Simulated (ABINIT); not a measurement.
# LaSe (Fm-3m) in ABINIT: settings compared

Aim: see how the results for LaSe move with the level of theory and the settings. Levels: revPBE, PBE, LDA. Tasks: band structure, equation of state.

Everything below comes from runs of ABINIT 10.8.3 (patched build). Logs are shortened: lines on timing, memory, paths and dates and some standing lists are left out, and cuts for length are marked. The log counts tension as positive stress, the text compression.

**1. The crystal as given**

The structure is cubic, space group Fm-3m (No. 225). The conventional cell has a = 6.060 Å, b = 6.060 Å, c = 6.060 Å, α = 90.00°, β = 90.00°, γ = 90.00°. La (site symmetry m-3m) has 6 Se at 3.03 Å as nearest neighbours. Se (site symmetry m-3m) has 6 La at 3.03 Å as nearest neighbours.

**2. Band structure, revPBE**

File run.abi:

```
# Datasets: ground state, then fixed potential
ndtset 2

# Pseudopotentials
pp_dirpath "./"
pseudos "La.GGA_PBE-JTH.xml, Se.GGA_PBE-JTH.xml"

# Structure
acell 3*1.0 Angstrom
rprim
     0.0000000000     3.0300000000     3.0300000000
     3.0300000000     0.0000000000     3.0300000000
     3.0300000000     3.0300000000     0.0000000000
ntypat 2
znucl 57 34
natom 2
typat 1 2
xcart
     0.0000000000     0.0000000000     0.0000000000
     5.7258701576     5.7258701576     5.7258701576

# Plane-wave basis
ecut 25.0
pawecutdg 47.0

# Exchange and correlation
ixc 14

# Bands and occupations
occopt 3
tsmear 0.05 eV

# SCF cycle
nstep 100

# Output
iomode 3
prtwf 0
prteig 0
prtebands 0
enunit 1
prtden1 1
prtvha1 1
prtvclmb1 1
prtpot1 1

# Dataset 1
kptopt1 1
ngkpt1 8 8 8
nshiftk1 1
shiftk1 0.0 0.0 0.0
nband1 16
tolvrs1 1.0e-9

# Dataset 2: bands along G-X-W-K-G-L-U-W-L-K
iscf2 -2
getden2 1
nband2 20
nbdbuf2 2
tolwfr2 1.0e-12
kptopt2 -9
ndivsm2 5
prteig2 1
prtvol2 -3
kptbounds2
     0.0000000000     0.0000000000     0.0000000000
     0.5000000000     0.0000000000     0.5000000000
     0.5000000000     0.2500000000     0.7500000000
     0.3750000000     0.3750000000     0.7500000000
     0.0000000000     0.0000000000     0.0000000000
     0.5000000000     0.5000000000     0.5000000000
     0.6250000000     0.2500000000     0.6250000000
     0.5000000000     0.2500000000     0.7500000000
     0.5000000000     0.5000000000     0.5000000000
     0.3750000000     0.3750000000     0.7500000000
```

Potentials or basis: JTH PAW PBE v2.0.

Command:

```sh
abinit run.abi > log 2>&1
```

run.abo:

```text
.Version 10.8.3 of ABINIT
 DATASET    1 : space group Fm -3 m (#225); Bravais cF (face-center cubic)
================================================================================
 Values of the parameters that define the memory need for DATASET  1.
     intxc =       0    ionmov =       0      iscf =      17    lmnmax =      32
     lnmax =       8     mgfft =      40  mpssoang =       4    mqgrid =    3001
     natom =       2  nloc_mem =       2    nspden =       1   nspinor =       1
    nsppol =       1      nsym =      48    n1xccc =       1    ntypat =       2
    occopt =       3   xclevel =       2
       mpw =        2250          nfft =       64000          nkpt =          29
 PAW method is used; the additional fine FFT grid is defined by:
   mgfftf=        50    nfftf =    125000
================================================================================
================================================================================

 DATASET    2 : space group Fm -3 m (#225); Bravais cF (face-center cubic)
================================================================================
 Values of the parameters that define the memory need for DATASET  2.
     intxc =       0    ionmov =       0      iscf =      -2    lmnmax =      32
     lnmax =       8     mgfft =      40  mpssoang =       4    mqgrid =    3001
     natom =       2  nloc_mem =       2    nspden =       1   nspinor =       1
    nsppol =       1      nsym =      48    n1xccc =       1    ntypat =       2
    occopt =       3   xclevel =       2
       mpw =        2256          nfft =       64000          nkpt =          87
 PAW method is used; the additional fine FFT grid is defined by:
   mgfftf=        50    nfftf =    125000
================================================================================
================================================================================

--------------------------------------------------------------------------------
------------- Echo of variables that govern the present computation ------------
--------------------------------------------------------------------------------
 -outvars: echo values of preprocessed input variables --------
            acell      1.8897261259E+00  1.8897261259E+00  1.8897261259E+00 Bohr
              amu      1.38905500E+02  7.89600000E+01
             ecut      2.50000000E+01 Hartree
           enunit           1
           getden1          0
           getden2          1
             iscf1         17
             iscf2         -2
              ixc          14
           jdtset        1    2
           kptopt1          1
           kptopt2         -9
         kptrlatt        8    0    0      0    8    0      0    0    8
          kptrlen1     6.47808259E+01
          kptrlen2     3.00000000E+01
            natom           2
            nband1         16
            nband2         20
           nbdbuf1          0
           nbdbuf2          2
           ndtset           2
           ndivsm1          0
           ndivsm2          5
            ngfft          40      40      40
          ngfftdg          50      50      50
             nkpt1         29
             nkpt2         87
            nstep         100
             nsym          48
           ntypat           2
           occopt           3
        pawecutdg      4.70000000E+01 Hartree
         pawxcdev           0
        prtebands           0
           prteig1          0
           prteig2          1
           prtpot1          1
           prtpot2          0
         prtvclmb1          1
         prtvclmb2          0
           prtvha1          1
           prtvha2          0
           prtvol1          0
           prtvol2         -3
            prtwf           0
            rprim      0.0000000000E+00  3.0300000000E+00  3.0300000000E+00
                       3.0300000000E+00  0.0000000000E+00  3.0300000000E+00
                       3.0300000000E+00  3.0300000000E+00  0.0000000000E+00
           shiftk1     0.00000000E+00  0.00000000E+00  0.00000000E+00
[... 247 lines left out ...]

 Fine grid specifications (used for densities):

 getcut: wavevector=  0.0000  0.0000  0.0000  ngfft=  50  50  50
         ecut(hartree)=     47.000   => boxcut(ratio)=   2.00158
--------------------------------------------------------------------------------

================================================================================
 Non-SCF case, kpt    1 (  0.00000  0.00000  0.00000), residuals and eigenvalues=
  9.82E-13  5.16E-13  5.98E-13  5.38E-13  7.37E-13  7.55E-13  6.44E-13  4.01E-13
  4.53E-13  6.38E-13  1.69E-13  6.00E-13  5.64E-13  3.90E-13  5.03E-13  4.42E-13
  2.71E-13  6.03E-13  4.84E-13  8.55E-13
 -1.0589E+00 -4.5579E-01 -4.5579E-01 -4.5579E-01 -3.5508E-01  5.6016E-02
  5.6016E-02  5.6016E-02  1.6939E-01  1.6939E-01  1.6939E-01  2.0147E-01
  2.0147E-01  2.0793E-01  2.0946E-01  2.3154E-01  2.3154E-01  2.3154E-01
  2.4796E-01  2.4796E-01
 Non-SCF case, kpt    2 (  0.03571  0.00000  0.03571), residuals and eigenvalues=
  2.51E-13  5.89E-13  1.66E-13  6.87E-13  6.21E-13  5.52E-13  5.78E-13  2.67E-13
  6.05E-13  8.78E-13  5.54E-13  4.87E-13  4.69E-13  7.36E-13  3.35E-13  6.08E-13
[... 671 lines left out ...]
  5.35E-13  4.86E-13  5.76E-13  7.13E-13  4.46E-13  5.09E-13  4.05E-13  7.85E-13
  5.63E-13  7.98E-13  1.41E-10  1.50E-07
 -1.0566E+00 -4.7635E-01 -4.6983E-01 -4.6056E-01 -3.3064E-01 -5.2539E-04
  2.0164E-02  2.4639E-02  1.5720E-01  2.1205E-01  2.1637E-01  2.2233E-01
  2.2460E-01  2.2919E-01  2.3032E-01  2.4166E-01  2.8144E-01  2.8395E-01
  2.9988E-01  3.3193E-01
 Non-SCF case, kpt   87 (  0.37500  0.37500  0.75000), residuals and eigenvalues=
  6.81E-13  2.47E-13  9.69E-13  4.36E-13  6.26E-13  1.58E-13  3.85E-13  2.21E-13
  7.59E-13  8.45E-13  9.11E-13  8.14E-13  6.51E-13  1.79E-13  3.28E-13  8.72E-13
  2.91E-13  6.03E-13  5.80E-11  3.20E-09
 -1.0565E+00 -4.7391E-01 -4.7135E-01 -4.6103E-01 -3.3356E-01  5.7213E-03
  2.4006E-02  2.5628E-02  1.4842E-01  2.1375E-01  2.1715E-01  2.2265E-01
  2.2450E-01  2.2916E-01  2.3051E-01  2.4107E-01  2.8639E-01  2.8787E-01
  2.9889E-01  3.1987E-01

--- !ResultsGS
iteration_state: {dtset: 2, }
comment   : Summary of ground state results
lattice_vectors:
- [  0.0000000,   5.7258702,   5.7258702, ]
- [  5.7258702,   0.0000000,   5.7258702, ]
- [  5.7258702,   5.7258702,   0.0000000, ]
lattice_lengths: [   8.09760,    8.09760,    8.09760, ]
lattice_angles: [ 60.000,  60.000,  60.000, ] # degrees, (23, 13, 12)
lattice_volume:   3.7545205E+02
convergence: {deltae:  0.000E+00, res2:  0.000E+00, residm:  9.979E-13, diffor:  0.000E+00, }
etotal    :  -4.16318849E+01
entropy   :   0.00000000E+00
fermie    :   1.64737763E-01
cartesian_stress_tensor: null
pressure_GPa: null
xred      :
- [  0.0000E+00,   0.0000E+00,   0.0000E+00, La]
- [  5.0000E-01,   5.0000E-01,   5.0000E-01, Se]
cartesian_forces: null
force_length_stats: {min: null, max: null, mean: null, }
...

 Integrated electronic density in atomic spheres:
 ------------------------------------------------
 Atom  Sphere_radius  Integrated_density
    1        2.51647          7.93832907
    2        2.21132          4.01948689

================================================================================

 ----iterations are completed or convergence reached----

 Mean square residual over all n,k,spin=   54.880E-14; max=  99.789E-14
 reduced coordinates (array xred) for    2 atoms
       0.000000000000      0.000000000000      0.000000000000
       0.500000000000      0.500000000000      0.500000000000

 cartesian coordinates (angstrom) at end:
    1      0.00000000000000     0.00000000000000     0.00000000000000
    2      3.03000000000000     3.03000000000000     3.03000000000000
 length scales=  1.889726125908  1.889726125908  1.889726125908 bohr
              =  1.000000000000  1.000000000000  1.000000000000 angstroms
 Eigenvalues (   eV  ) for nkpt=  87  k points:
 kpt#   1, nband= 20, wtk=  1.00000, kpt=  0.0000  0.0000  0.0000 (reduced coord)
 -28.81430  -12.40279  -12.40279  -12.40279   -9.66234    1.52427    1.52427    1.52427
   4.60925    4.60925    4.60925    5.48233    5.48233    5.65808    5.69981    6.30052
   6.30052    6.30052    6.74737    6.74737
 kpt#   2, nband= 20, wtk=  1.00000, kpt=  0.0357  0.0000  0.0357 (reduced coord)
 -28.81346  -12.42140  -12.40534  -12.40534   -9.63486    1.39775    1.51082    1.51082
   4.55950    4.65571    4.65571    5.49022    5.53684    5.72762    5.75531    6.30246
   6.30400    6.30400    6.75251    6.75251
 kpt#   3, nband= 20, wtk=  1.00000, kpt=  0.0714  0.0000  0.0714 (reduced coord)
 -28.81101  -12.47297  -12.41289  -12.41289   -9.55875    1.08211    1.47440    1.47440
   4.42750    4.78820    4.78820    5.51346    5.59015    5.79593    6.03660    6.30839
   6.31474    6.31474    6.76938    6.76938
 kpt#   4, nband= 20, wtk=  1.00000, kpt=  0.1071  0.0000  0.1071 (reduced coord)
 -28.80706  -12.54683  -12.42503  -12.42503   -9.45065    0.69330    1.42459    1.42459
   4.24554    4.98763    4.98763    5.55080    5.63761    5.87838    6.28096    6.31866
   6.33347    6.33347    6.80296    6.80296
 kpt#   5, nband= 20, wtk=  1.00000, kpt=  0.1429  0.0000  0.1429 (reduced coord)
[... 317 lines left out ...]
   4.78237    5.69362    5.85603    6.04850    6.11675    6.23904    6.26576    6.64046
   7.38919    7.54331    8.51438    9.65763
 kpt#  85, nband= 20, wtk=  1.00000, kpt=  0.4028  0.4028  0.6944 (reduced coord)
 -28.75242  -13.03934  -12.72814  -12.51778   -8.90184   -0.19875    0.44389    0.59975
   4.52968    5.72715    5.86926    6.04566    6.11380    6.23763    6.26497    6.60149
   7.50869    7.62890    8.31023    9.35180
 kpt#  86, nband= 20, wtk=  1.00000, kpt=  0.3889  0.3889  0.7222 (reduced coord)
 -28.75083  -12.96220  -12.78476  -12.53258   -8.99722   -0.01430    0.54868    0.67046
   4.27776    5.77009    5.88760    6.05002    6.11159    6.23659    6.26728    6.57596
   7.65844    7.72678    8.16026    9.03224
 kpt#  87, nband= 20, wtk=  1.00000, kpt=  0.3750  0.3750  0.7500 (reduced coord)
 -28.74991  -12.89562  -12.82606  -12.54539   -9.07670    0.15568    0.65324    0.69739
   4.03882    5.81645    5.90898    6.05857    6.10896    6.23585    6.27259    6.55975
   7.79297    7.83347    8.13332    8.70405

== END DATASET(S) ==============================================================
================================================================================

 -outvars: echo values of variables after computation  --------
            acell      1.8897261259E+00  1.8897261259E+00  1.8897261259E+00 Bohr
           etotal1    -4.1631884877E+01
            fcart1    -0.0000000000E+00 -0.0000000000E+00 -0.0000000000E+00
                      -0.0000000000E+00 -0.0000000000E+00 -0.0000000000E+00
            rprim      0.0000000000E+00  3.0300000000E+00  3.0300000000E+00
                       3.0300000000E+00  0.0000000000E+00  3.0300000000E+00
                       3.0300000000E+00  3.0300000000E+00  0.0000000000E+00
           strten1    -1.0637333978E-04 -1.0637333978E-04 -1.0637333978E-04
                       0.0000000000E+00  0.0000000000E+00  0.0000000000E+00
           xangst      0.0000000000E+00  0.0000000000E+00  0.0000000000E+00
                       3.0300000000E+00  3.0300000000E+00  3.0300000000E+00
             xred      0.0000000000E+00  0.0000000000E+00  0.0000000000E+00
                       5.0000000000E-01  5.0000000000E-01  5.0000000000E-01
 Calculation completed.
```

It took 2.3 min on 1 thread of Arm Neoverse V1, shared host; peak memory 0.18 GiB.

Results:

| Quantity | Value |
| --- | --- |
| Free energy | -1132.8613 eV |
| Pressure | 3.1 GPa |
| Band gap on the k mesh | none (metal or under the smearing width) |
| Valence electrons inside the program's atomic spheres | La 7.94; Se 4.02 |

Levels at the corners of the path, in eV from the Fermi level:
| point | band 5 | band 6 | band 7 | band 8 | band 9 | band 10 | band 11 | band 12 |
| --- | --- | --- | --- | --- | --- | --- | --- | --- |
| Γ | -14.15 | -2.96 | -2.96 | -2.96 | 0.13 | 0.13 | 0.13 | 1.00 |
| X | -13.98 | -3.75 | -3.14 | -3.14 | -1.77 | 1.51 | 1.52 | 1.62 |
| W | -13.53 | -4.52 | -3.73 | -3.73 | 0.48 | 0.48 | 1.57 | 1.57 |
| K | -13.56 | -4.33 | -3.83 | -3.79 | -0.44 | 1.33 | 1.43 | 1.58 |
| Γ | -14.15 | -2.96 | -2.96 | -2.96 | 0.13 | 0.13 | 0.13 | 1.00 |
| L | -12.83 | -5.63 | -4.49 | -4.49 | 0.99 | 1.37 | 1.37 | 1.66 |
| U | -13.56 | -4.33 | -3.83 | -3.79 | -0.44 | 1.33 | 1.43 | 1.58 |
| W | -13.53 | -4.52 | -3.73 | -3.73 | 0.48 | 0.48 | 1.57 | 1.57 |
| L | -12.83 | -5.63 | -4.49 | -4.49 | 0.99 | 1.37 | 1.37 | 1.66 |
| K | -13.56 | -4.33 | -3.83 | -3.79 | -0.44 | 1.33 | 1.43 | 1.58 |

Caveat: the PAW data sets were made with another functional, which shifts forces and pressure a little; spin-orbit coupling is left out, which moves the levels of the heavy elements.

(Part 1 of 2 ends here.)
